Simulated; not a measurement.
LaP: the change of pressure and energy less free atoms with volume scale

All results are calculated. Periodic Kohn-Sham DFT of a crystal at fixed atoms, scaled to volume_scale times the given cell; pressure positive in compression, energy less spherical unpolarised free atoms, largest_vzz the field gradient of largest size among the nuclei.

The cell before it is scaled or strained (space group Fm-3m, No. 225):
```
cell vectors (Å)
   0.0000     3.0125     3.0125
   3.0125     0.0000     3.0125
   3.0125     3.0125     0.0000
atoms (fractions of the cell vectors)
La  0.00000  0.00000  0.00000
P   0.50000  0.50000  0.50000
```

Settings of every row: method all-electron LAPW; functional PBE; relativity scalar; k mesh 10x10x10; filling fermi-dirac; smearing width 0.05 eV; basis error target 0.5 meV/atom; nucleus gaussian.

Atom start moment: 0 on all atoms.

Limits: no spin-orbit coupling on heavy atoms.

| row | volume scale | V (Å³/atom) | pressure (GPa) | energy less free atoms (eV/atom) |
| --- | --- | --- | --- | --- |
| 1 | 0.9405 | 25.712 | ? | ? |
| 2 | 0.98 | 26.792 | 2.638 | -6.6847 |
| 3 | 1 | 27.339 | 1.041 | -6.691 |
| 4 | 1.02 | 27.886 | -0.409 | -6.692 |
| 5 | 1.06 | 28.979 | -2.918 | -6.6804 |

Question: what pressure and energy less free atoms should row 1 give?

Worked fit of pressure. Take u = (V_r/V)^(2/3) − 1 with V_r = 27.612 Å³ an atom, which is twice the finite (Eulerian) strain; such expansions in the strain, on which the Birch-Murnaghan equation of state is built, carry the rest volume and the bulk modulus. The shown rows have u = 0.0203, 0.00665, -0.00656, -0.0317. Least squares give pressure = 0.2997 + 109.837 × u + 263 × u² GPa; a straight line predicts inner rows, each left out in turn, worse (root mean square 0.11 against 0.0014 GPa). The rows lie off it by 0.000, -0.001, 0.001, 0.000. The pressure vanishes at u = -0.0027, or V = 27.73 Å³ an atom, and there the bulk modulus at fixed shape and fractions is B = −V dP/dV = (2/3)(1 + u) dP/du = 72.1 GPa. The withheld row has u = 0.04868, so the fit gives 0.2997 + 109.837 × (0.04868) + 263 × (0.04868)² = 6.270 GPa.

The calculation gave 6.292 GPa. The fit lies 0.022 GPa (0.24 % of the column's range) below it; its largest miss of a shown row is 0.001 GPa. This row lies beyond the range of the fit.

Worked fit of energy less free atoms. Take u = (V_r/V)^(2/3) − 1 with V_r = 27.612 Å³ an atom, which is twice the finite (Eulerian) strain; such expansions in the strain, on which the Birch-Murnaghan equation of state is built, carry the rest volume and the bulk modulus. The shown rows have u = 0.0203, 0.00665, -0.00656, -0.0317. Least squares give energy less free atoms = −6.69212 + 0.0781 × u + 14.127 × u² eV/atom; a straight line predicts inner rows, each left out in turn, worse (root mean square 0.006 against 5.5e-05 eV/atom). All shown rows lie on it to the printed digit. Its lowest point lies at u = -0.0028, or V = 27.73 Å³ an atom, and the curvature there gives the bulk modulus at fixed shape and fractions, B = (4/9)(1 + u)² E″(u)/V = 72.2 GPa. The withheld row has u = 0.04868, so the fit gives −6.69212 + 0.0781 × (0.04868) + 14.127 × (0.04868)² = -6.6548 eV/atom.

The calculation gave -6.655 eV/atom. The fit lies 0.0002 eV/atom (0.54 % of the column's range) above it; its largest miss of a shown row is 0.0000 eV/atom. This row lies beyond the range of the fit.

Cost: 5 timed runs behind this (inputs of 2 atoms) took 9.6 to 14 s of wall time each (median 9.7 s), on one thread (processor not recorded). The program was a development build.
